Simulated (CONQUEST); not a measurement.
# Cu2O (Cuprite) (Pn-3m) in CONQUEST: reference runs

Aim: a first look at Cu2O (Cuprite) with PBE, on the cell as given and on a disturbed one.

All numbers are computed with CONQUEST 1.3; they aren't measurements. Logs are shortened: lines on timing, memory, paths and dates and some standing lists are left out, and cuts for length are marked.

**Measured values to compare with.**

From “Importance of surface oxygen vacancies for ultrafast hot carrier relaxation and transport in Cu2O”, 2021, arxiv:2103.03167, for a bulk crystal of Cu2O: band gap 2.17 eV (direct).

How close the calculation comes is told below.

## (1) Starting point

The structure is cubic, space group Pn-3m (No. 224). Conventional cell: a = 4.260 Å, b = 4.260 Å, c = 4.260 Å, α = 90.00°, β = 90.00°, γ = 90.00°. Cu (site symmetry -3m) is surrounded by 2 O at 1.84 Å. O (site symmetry -43m) has 4 Cu at 1.84 Å as nearest neighbours.

## (2) Single point, PBE

The input, Conquest_input:

```
IO.Title Cu2O
IO.Coordinates coords.dat
IO.FractionalAtomicCoords T
IO.Iprint 2
IO.Iprint_init 1
General.NumberOfSpecies 2
General.PseudopotentialType hamann
AtomMove.TypeOfRun static
AtomMove.FullStress T
Grid.GridCutoff 150
DM.SolutionMethod diagon
Diag.MPMesh T
Diag.GammaCentred T
Diag.MPMeshX 6
Diag.MPMeshY 6
Diag.MPMeshZ 6
Diag.kT 0.00183747
minE.SCTolerance 1e-6
SC.MaxIters 100
IO.AtomChargeOutput T
IO.DumpChargeDensity T
IO.DumpTotPot T
%block ChemicalSpeciesLabel
1 63.550 Cu
2 16.000 O
%endblock
```

The input, coords.dat:

```
    8.0502332909     0.0000000000     0.0000000000
    0.0000000000     8.0502332909     0.0000000000
    0.0000000000     0.0000000000     8.0502332909
6
  0.7500000000   0.2500000000   0.2500000000 1 T T T
  0.2500000000   0.7500000000   0.2500000000 1 T T T
  0.7500000000   0.7500000000   0.7500000000 1 T T T
  0.2500000000   0.2500000000   0.7500000000 1 T T T
  0.5000000000   0.5000000000   0.5000000000 2 T T T
  0.0000000000   0.0000000000   0.0000000000 2 T T T
```

Potentials or basis: PseudoDojo NC PBE, DZP, grid cutoff 150 Ha.

Run with:

```sh
$ Conquest
```

Standard output:

```text
Simulation cell dimensions:     8.0502 a0 x     8.0502 a0 x     8.0502 a0

      Atomic coordinates (a0)
         Atom         X         Y         Z  Species
            1    6.0377    2.0126    2.0126        1
            2    2.0126    6.0377    2.0126        1
            3    6.0377    6.0377    6.0377        1
            4    2.0126    2.0126    6.0377        1
            5    4.0251    4.0251    4.0251        2
            6    0.0000    0.0000    0.0000        2

         Monkhorst-Pack mesh:   6 x   6 x   6 gamma-centred
        This calculation includes non-local pseudopotentials,
         with a maximum core radius of      7.11619042

    Job title: Cu2O
    Job to be run: static calculation

[... 5 lines left out ...]
      Using Fermi-Dirac smearing

    Integration grid size:     48 x   48 x   48

    Integration grid spacing:  0.168 a0 x 0.168 a0 x 0.168 a0

    Number of species:  2
    --------------------------------------------------------
    |   #  mass (au)  Charge (e)  SF Rad (a0)  NSF  Label  |
    --------------------------------------------------------
    |   1     63.550      19.000        7.379   19  Cu     |
    |   2     16.000       6.000        5.199   13  O      |
    --------------------------------------------------------
          SCF tolerance:                 0.00000100
          SCF iterations:               100

    The functional used will be GGA PBE96

           radial cut-off to be used is taken to be max PAO cut-off radius for this species:    7.116190

           greatest ang. mom. for making density from PAOs:  2

           radial cut-off to be used is taken to be max PAO cut-off radius for this species:    4.914330

           greatest ang. mom. for making density from PAOs:  2
    Minimum blocs/proc is     1728. Maximum blocs/proc is     1728
    set_atom_dens: In set_atomic_density, electrons :      88.000000000000
 matrix_size & matrix_size_padH =          102         102

    Screened ion int: energy:    -682.817257487706 Ha

    new_SC_potl: Starting.  Tolerance:  0.10000E-05

    PulayMixSC: Starting Pulay mixing, A_up =  0.500 A_dn =  0.500
    PulayMixSC: Spin non-polarised calculation.
          Harris-Foulkes Energy            :      -791.601168728986750 Ha
          GroundState Energy (E-(1/2)TS)   :      -791.601229077892867 Ha
          Free Energy (E-TS)               :      -791.601289426798985 Ha
          DFT Total Energy                 :      -790.741946579279784 Ha
          Total number of electrons        :        88.000000000004917
    PulayMixSC: Pulay iteration     1 residual:              0.59778E-02
          Harris-Foulkes Energy            :      -791.554274964733281 Ha
          GroundState Energy (E-(1/2)TS)   :      -791.554276824801264 Ha
          Free Energy (E-TS)               :      -791.554278684869246 Ha
          DFT Total Energy                 :      -790.977299871540254 Ha
          Total number of electrons        :        88.000019166868171
    PulayMixSC: Pulay iteration     2 residual:              0.46596E-02
          Harris-Foulkes Energy            :      -791.386814976650498 Ha
          GroundState Energy (E-(1/2)TS)   :      -791.386816481734400 Ha
          Free Energy (E-TS)               :      -791.386817986818301 Ha
          DFT Total Energy                 :      -791.375065724253773 Ha
          Total number of electrons        :        88.000019072522008
    PulayMixSC: Pulay iteration     3 residual:              0.78286E-03
          Harris-Foulkes Energy            :      -791.382929241585998 Ha
          GroundState Energy (E-(1/2)TS)   :      -791.382930931459555 Ha
          Free Energy (E-TS)               :      -791.382932621333111 Ha
          DFT Total Energy                 :      -791.381490995059721 Ha
          Total number of electrons        :        88.000021657651914
    PulayMixSC: Pulay iteration     4 residual:              0.45132E-03
          Harris-Foulkes Energy            :      -791.382976904380371 Ha
          GroundState Energy (E-(1/2)TS)   :      -791.382978666688018 Ha
          Free Energy (E-TS)               :      -791.382980428995552 Ha
          DFT Total Energy                 :      -791.381432936719875 Ha
          Total number of electrons        :        88.000026315129986
    PulayMixSC: Pulay iteration     5 residual:              0.26092E-03
          Harris-Foulkes Energy            :      -791.382444410220160 Ha
          GroundState Energy (E-(1/2)TS)   :      -791.382446112605976 Ha
          Free Energy (E-TS)               :      -791.382447814991792 Ha
          DFT Total Energy                 :      -791.382438432376603 Ha
          Total number of electrons        :        88.000025767795989
    PulayMixSC: Pulay iteration     6 residual:              0.17398E-04
          Harris-Foulkes Energy            :      -791.382442634010545 Ha
          GroundState Energy (E-(1/2)TS)   :      -791.382444341149608 Ha
          Free Energy (E-TS)               :      -791.382446048288671 Ha
          DFT Total Energy                 :      -791.382441850807368 Ha
          Total number of electrons        :        88.000025718861579
    PulayMixSC: Pulay iteration     7 residual:              0.62169E-05
          Harris-Foulkes Energy            :      -791.382442680804161 Ha
          GroundState Energy (E-(1/2)TS)   :      -791.382444383987604 Ha
          Free Energy (E-TS)               :      -791.382446087170933 Ha
          DFT Total Energy                 :      -791.382442680461736 Ha
          Total number of electrons        :        88.000026136504431
    PulayMixSC: Pulay iteration     8 residual:              0.16881E-06
    PulayMixSC: Reached SCF tolerance of  0.16881E-06 after      8 iterations
      | Number of electrons      =        88.000026
      |* band energy as 2Tr[K.H] =      -118.293327509217789 Ha
      |  screened ion-ion energy =      -682.817257487706456 Ha
      |  Ha correction           =         5.607715334037486 Ha
      |  XC correction           =         4.120416105142662 Ha
      | GS Energy as E-(1/2)TS   =      -791.382444383987604 Ha
      | Free Energy as E-TS      =      -791.382446087170933 Ha
      |* Harris-Foulkes energy   =      -791.382442680804161 Ha
      |* DFT total energy        =      -791.382442680461736 Ha
      |  estimated accuracy      =        -0.000000000342425 Ha

    force: Forces on atoms (Ha/a0)
    force:  Atom   X              Y              Z
    force:     1  -0.0000000000   0.0000000000   0.0000000000
    force:     2  -0.0000000000  -0.0000000000  -0.0000000000
    force:     3  -0.0000000000  -0.0000000000  -0.0000000000
    force:     4  -0.0000000000  -0.0000000000   0.0000000000
    force:     5   0.0000000000  -0.0000000000  -0.0000000000
    force:     6  -0.0000000000   0.0000000000   0.0000000000

    force: Maximum force :        0.00000000(Ha/a0) on atom         3 in z direction
    force: Force Residual:        0.00000000 Ha/a0
    force: Total stress:         -5.26650796    -0.00000000     0.00000000 GPa
                            -0.00000000    -5.26650796     0.00000000
                             0.00000000     0.00000000    -5.26650796
    force: Average pressure:      5.26650796 GPa

    force: Finished force
    get_E_and_F: Change in energy during last step of electronic optimisation: -0.46794E-07

    BIBLIOGRAPHY: Please consider citing the following references in the conquest.bib file

    CONQUEST:         Bowler2002pt, Miyazaki2004, Nakata2020
    Basis:            Bowler2019
    DM:               Bowler:2006xr
    Pseudopotentials: Hamann2013, Bowler2019
    XC functional:    Perdew1996
```

Run time: 80 s. Hardware: 1 thread of AMD EPYC 9R45 (Zen 5), shared host; peak memory 1.2 GiB.

Results:

- Free energy: -21534.6134 eV
- Pressure: 5.3 GPa
- Band gap on the k mesh: 0.52 eV, direct
- Mulliken charges: Cu +0.53; O -1.06 e

Caveat: Mulliken charges move with the basis; the basis of atomic orbitals isn't converged, which shifts pressures, moduli and gaps.

## (3) Single point, PBE (atoms moved at random, drawn with an rms of 0.05 Å)

Conquest_input: that of step 2 with these lines changed.

```diff
@@ -20,4 +20,2 @@
 IO.AtomChargeOutput T
-IO.DumpChargeDensity T
-IO.DumpTotPot T
 %block ChemicalSpeciesLabel
```

The input, coords.dat:

```
    8.0502332909     0.0000000000     0.0000000000
    0.0000000000     8.0502332909     0.0000000000
    0.0000000000     0.0000000000     8.0502332909
6
  0.7410630000   0.2384410000   0.2508420000 1 T T T
  0.2366540000   0.7458540000   0.2501050000 1 T T T
  0.7557550000   0.7545340000   0.7556150000 1 T T T
  0.2486050000   0.2548420000   0.7447280000 1 T T T
  0.5046540000   0.5080160000   0.5032430000 2 T T T
  0.9996780000   0.0025180000   0.0012740000 2 T T T
```

Potentials or basis: PseudoDojo NC PBE, DZP, grid cutoff 150 Ha.

Run with:

```sh
$ Conquest
```

Standard output:

```text
Simulation cell dimensions:     8.0502 a0 x     8.0502 a0 x     8.0502 a0

      Atomic coordinates (a0)
         Atom         X         Y         Z  Species
            1    5.9657    1.9195    2.0193        1
            2    1.9051    6.0043    2.0134        1
            3    6.0840    6.0742    6.0829        1
            4    2.0013    2.0515    5.9952        1
            5    4.0626    4.0896    4.0512        2
            6    8.0476    0.0203    0.0103        2

         Monkhorst-Pack mesh:   6 x   6 x   6 gamma-centred
        This calculation includes non-local pseudopotentials,
         with a maximum core radius of      7.11619042

    Job title: Cu2O
    Job to be run: static calculation

[... 5 lines left out ...]
      Using Fermi-Dirac smearing

    Integration grid size:     48 x   48 x   48

    Integration grid spacing:  0.168 a0 x 0.168 a0 x 0.168 a0

    Number of species:  2
    --------------------------------------------------------
    |   #  mass (au)  Charge (e)  SF Rad (a0)  NSF  Label  |
    --------------------------------------------------------
    |   1     63.550      19.000        7.379   19  Cu     |
    |   2     16.000       6.000        5.199   13  O      |
    --------------------------------------------------------
          SCF tolerance:                 0.00000100
          SCF iterations:               100

    The functional used will be GGA PBE96

           radial cut-off to be used is taken to be max PAO cut-off radius for this species:    7.116190

           greatest ang. mom. for making density from PAOs:  2

           radial cut-off to be used is taken to be max PAO cut-off radius for this species:    4.914330

           greatest ang. mom. for making density from PAOs:  2
    Minimum blocs/proc is     1728. Maximum blocs/proc is     1728
    set_atom_dens: In set_atomic_density, electrons :      88.000000000000
 matrix_size & matrix_size_padH =          102         102

    Screened ion int: energy:    -682.815964549138 Ha

    new_SC_potl: Starting.  Tolerance:  0.10000E-05

    PulayMixSC: Starting Pulay mixing, A_up =  0.500 A_dn =  0.500
    PulayMixSC: Spin non-polarised calculation.
          Harris-Foulkes Energy            :      -791.600304467041155 Ha
          GroundState Energy (E-(1/2)TS)   :      -791.600358728526317 Ha
          Free Energy (E-TS)               :      -791.600412990011478 Ha
          DFT Total Energy                 :      -790.739874566757862 Ha
          Total number of electrons        :        87.999999999999005
    PulayMixSC: Pulay iteration     1 residual:              0.59742E-02
          Harris-Foulkes Energy            :      -791.553976431256274 Ha
          GroundState Energy (E-(1/2)TS)   :      -791.553978361723580 Ha
          Free Energy (E-TS)               :      -791.553980292190886 Ha
          DFT Total Energy                 :      -790.972690278607615 Ha
          Total number of electrons        :        88.000019857329846
    PulayMixSC: Pulay iteration     2 residual:              0.46718E-02
          Harris-Foulkes Energy            :      -791.385824403967831 Ha
          GroundState Energy (E-(1/2)TS)   :      -791.385825896577785 Ha
          Free Energy (E-TS)               :      -791.385827389187739 Ha
          DFT Total Energy                 :      -791.373598999009573 Ha
          Total number of electrons        :        88.000021131280320
    PulayMixSC: Pulay iteration     3 residual:              0.79059E-03
          Harris-Foulkes Energy            :      -791.381864033579291 Ha
          GroundState Energy (E-(1/2)TS)   :      -791.381865699198670 Ha
          Free Energy (E-TS)               :      -791.381867364818163 Ha
          DFT Total Energy                 :      -791.380162626013998 Ha
          Total number of electrons        :        88.000023917225803
    PulayMixSC: Pulay iteration     4 residual:              0.45984E-03
          Harris-Foulkes Energy            :      -791.381947878182928 Ha
          GroundState Energy (E-(1/2)TS)   :      -791.381949623817263 Ha
          Free Energy (E-TS)               :      -791.381951369451599 Ha
          DFT Total Energy                 :      -791.380030363876926 Ha
          Total number of electrons        :        88.000027912385491
    PulayMixSC: Pulay iteration     5 residual:              0.28135E-03
          Harris-Foulkes Energy            :      -791.381495446422605 Ha
          GroundState Energy (E-(1/2)TS)   :      -791.381497161590346 Ha
          Free Energy (E-TS)               :      -791.381498876758087 Ha
          DFT Total Energy                 :      -791.380974366197961 Ha
          Total number of electrons        :        88.000028735558743
    PulayMixSC: Pulay iteration     6 residual:              0.14619E-03
          Harris-Foulkes Energy            :      -791.381326805781669 Ha
          GroundState Energy (E-(1/2)TS)   :      -791.381328491489626 Ha
          Free Energy (E-TS)               :      -791.381330177197469 Ha
          DFT Total Energy                 :      -791.381321663445306 Ha
          Total number of electrons        :        88.000029028894659
    PulayMixSC: Pulay iteration     7 residual:              0.15158E-04
          Harris-Foulkes Energy            :      -791.381326043408990 Ha
          GroundState Energy (E-(1/2)TS)   :      -791.381327728941301 Ha
          Free Energy (E-TS)               :      -791.381329414473612 Ha
          DFT Total Energy                 :      -791.381323290519845 Ha
          Total number of electrons        :        88.000027951885585
    PulayMixSC: Pulay iteration     8 residual:              0.96308E-05
          Harris-Foulkes Energy            :      -791.381325309680278 Ha
          GroundState Energy (E-(1/2)TS)   :      -791.381326996912208 Ha
          Free Energy (E-TS)               :      -791.381328684144137 Ha
          DFT Total Energy                 :      -791.381325239297666 Ha
          Total number of electrons        :        88.000028075438266
    PulayMixSC: Pulay iteration     9 residual:              0.22220E-05
          Harris-Foulkes Energy            :      -791.381325303762424 Ha
          GroundState Energy (E-(1/2)TS)   :      -791.381326991164315 Ha
          Free Energy (E-TS)               :      -791.381328678566319 Ha
          DFT Total Energy                 :      -791.381325274810251 Ha
          Total number of electrons        :        88.000027659885603
    PulayMixSC: Pulay iteration    10 residual:              0.11783E-05
          Harris-Foulkes Energy            :      -791.381325216432515 Ha
          GroundState Energy (E-(1/2)TS)   :      -791.381326904203775 Ha
          Free Energy (E-TS)               :      -791.381328591975034 Ha
          DFT Total Energy                 :      -791.381325204072709 Ha
          Total number of electrons        :        88.000027485412062
    PulayMixSC: Pulay iteration    11 residual:              0.61428E-06
    PulayMixSC: Reached SCF tolerance of  0.61428E-06 after     11 iterations
      | Number of electrons      =        88.000027
      |* band energy as 2Tr[K.H] =      -118.296166144207064 Ha
      |  screened ion-ion energy =      -682.815964549137789 Ha
      |  Ha correction           =         5.610389008655087 Ha
      |  XC correction           =         4.120424416480813 Ha
      | GS Energy as E-(1/2)TS   =      -791.381326904203775 Ha
      | Free Energy as E-TS      =      -791.381328591975034 Ha
      |* Harris-Foulkes energy   =      -791.381325216432515 Ha
      |* DFT total energy        =      -791.381325204072709 Ha
      |  estimated accuracy      =        -0.000000012359806 Ha

    force: Forces on atoms (Ha/a0)
    force:  Atom   X              Y              Z
    force:     1  -0.0041583202   0.0079133500   0.0057940499
    force:     2   0.0088167279  -0.0051412413   0.0066347038
    force:     3  -0.0055107328  -0.0050800035  -0.0059835366
    force:     4  -0.0012358580  -0.0011623640   0.0028201515
    force:     5  -0.0026097090  -0.0025456181  -0.0061435481
    force:     6   0.0050531026   0.0064048901  -0.0029546105

    force: Maximum force :        0.00881673(Ha/a0) on atom         2 in x direction
    force: Force Residual:        0.00904433 Ha/a0
    force: Total stress:         -5.37517669    -0.29910251    -0.77812268 GPa
                            -0.29910251    -5.42168198    -0.68545794
                            -0.77812268    -0.68545794    -5.40261859
    force: Average pressure:      5.39982575 GPa

    force: Finished force
    get_E_and_F: Change in energy during last step of electronic optimisation:  0.87330E-07

    BIBLIOGRAPHY: Please consider citing the following references in the conquest.bib file

    CONQUEST:         Bowler2002pt, Miyazaki2004, Nakata2020
    Basis:            Bowler2019
    DM:               Bowler:2006xr
    Pseudopotentials: Hamann2013, Bowler2019
    XC functional:    Perdew1996
```

Wall time 1.7 min (1 thread of AMD EPYC 9R45 (Zen 5), shared host); peak memory 1.2 GiB.

What came out:

- Free energy: -21534.5830 eV
- Pressure: 5.4 GPa
- Largest force: 0.626 eV/Å
- Band gap on the k mesh: 0.52 eV, direct
- Mulliken charges: Cu +0.53, +0.54, +0.52; O -1.05, -1.08 e

Forces on the atoms (eV/Å):
```
Cu  -0.214  0.407  0.298
Cu   0.453 -0.264  0.341
Cu  -0.283 -0.261 -0.308
Cu  -0.064 -0.060  0.145
O   -0.134 -0.131 -0.316
O    0.260  0.329 -0.152
```

Stress tensor (GPa, compression positive):
```
5.38 0.30 0.78
0.30 5.42 0.69
0.78 0.69 5.40
```

Caveat: Mulliken charges move with the basis; the basis of atomic orbitals isn't converged, which shifts pressures, moduli and gaps. A k mesh can miss the band edges.

## (4) Against experiment

Step 2. Against the measured gap of Cu2O, 2.17 eV (direct; quoted in “Importance of surface oxygen vacancies for ultrafast hot carrier relaxation and transport in Cu2O”, 2021, arxiv:2103.03167), the calculated 0.52 eV is off by -1.65 eV. So large a miss can be the level of theory's own, or it may mean another phase, state or a wrong row. The value is that of PBE in an atomic basis (PseudoDojo NC PBE, DZP, grid cutoff 150 Ha), whose error adds to the functional's, on a finite k mesh, which can miss the band edges, without temperature or zero-point motion. Semilocal functionals fall short of measured gaps as a rule.
